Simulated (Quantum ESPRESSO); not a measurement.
# Al3Cu2 under changes of volume

One of the cells (14.480 Å³/atom); the others are scaled copies at fixed shape and fractional positions:

```
Cu Al
1.0
     4.09195    0.00000    0.00000
    -2.04598    3.54373    0.00000
     0.00000    0.00000    4.99278
Cu Al
2 3
Direct
  0.66667 0.33333 0.16049
  0.33333 0.66667 0.83951
  0.66667 0.33333 0.65007
  0.33333 0.66667 0.34993
  0.00000 0.00000 0.00000
```

The cell comes from a database or a generator and needn't be the stable form of this composition.

* Program: Quantum ESPRESSO 7.5
* Functional: PBE
* Potentials or basis: SSSP 1.3 efficiency PBE
* Cutoff: 748 eV
* Density cutoff: 5987 eV
* k mesh: 8 × 8 × 6
* Occupations: fermi-dirac, width 0.05 eV
* Spin: no spin polarisation

```csv
volume (Å³/atom),energy over the lowest point (meV/atom),pressure (GPa),largest force (eV/Å)
13.611,?,?,?
13.901,29.19,9.1,0.132
14.190,15.09,6.3,0.114
14.480,5.84,3.7,0.098
14.769,0.95,1.4,0.084
15.059,0.00,-0.6,0.070
15.349,2.51,-2.4,0.057
```

Task: What does the run at 13.611 Å³/atom give?

Result: Energy over the lowest point 48.74 meV/atom; pressure 12.3 GPa; largest force 0.151 eV/Å.

Worked out: A Birch-Murnaghan fit of order 3 (a polynomial in V^(-2/3)) to the other rows has its minimum at 14.99 Å³/atom with B0 = V·E''(V) = 103 GPa and B' = 4.8 at fixed shape and positions, which overstates the stiffness. It gives 48.82 meV/atom at 13.611 Å³/atom, against the run's 48.74, and -dE/dV = 12.5 GPa, against 12.3.

Energies are extrapolated to zero smearing.

Run times: 7 timed runs behind this (PBE single point; inputs of 5 atoms) needed 91 s to 1.7 min of wall time each (median 98 s), on one thread of Arm Neoverse V2. Launch command: `OMP_NUM_THREADS=1 pw.x -in pw.in > pw.out`. The hosts were shared with other jobs.
